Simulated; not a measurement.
# Hf2S: how the energy converges with the cutoff

Hf2S, P1, a = 3.436 Å, b = 3.394 Å, c = 11.775 Å, α, β, γ = 91.1°, 89.8°, 121.4°. The program: PBE, PAW, cutoff varied, Γ-centred 10×10×4 mesh on 6 atoms, Gaussian smearing 0.10 eV; no spin polarisation. Single points at one geometry with displaced atoms, the cutoff alone changed; ΔE is the energy at zero smearing over the run at 420 eV. The runs up to 350 eV lie under the cutoff recommended for these PAW datasets.

| cutoff (eV) | ΔE (meV/atom) |
| --- | --- |
| 200 | 3904.01 |
| 250 | ? |
| 300 | 61.68 |
| 350 | 3.45 |

Assume ΔE falls exponentially with the cutoff, fit y = ln ΔE against x, the cutoff in eV, to the other rows, and predict the missing value.

y = 8.270, 4.122, 1.238. Means x = 283.3, y = 4.5433; Σ(Δx)² = 11667, ΣΔxΔy = -537.9; the slope is their ratio. y = 17.61 − 0.04611 x, a factor of ten per 50 eV. At 250 eV this gives ΔE = 438.12 meV/atom. The run gave 653.74, a ratio of 0.67. Between neighbouring rows the decay runs from a factor of ten per 40 eV to one per 64 eV, so one exponential is only a rough guide. The reference at 420 eV isn't the complete basis: by the fit it lies 0.17 meV/atom above it, and every ΔE is lowered by that much, or by more if the decay slows beyond the rows, as it often does.

11 further runs of this set didn't finish or converge.

Cost: 5 runs of about 8.3 core-minutes in all, on Intel Xeon Platinum 8259CL (Skylake/Cascade Lake) (shared hosts).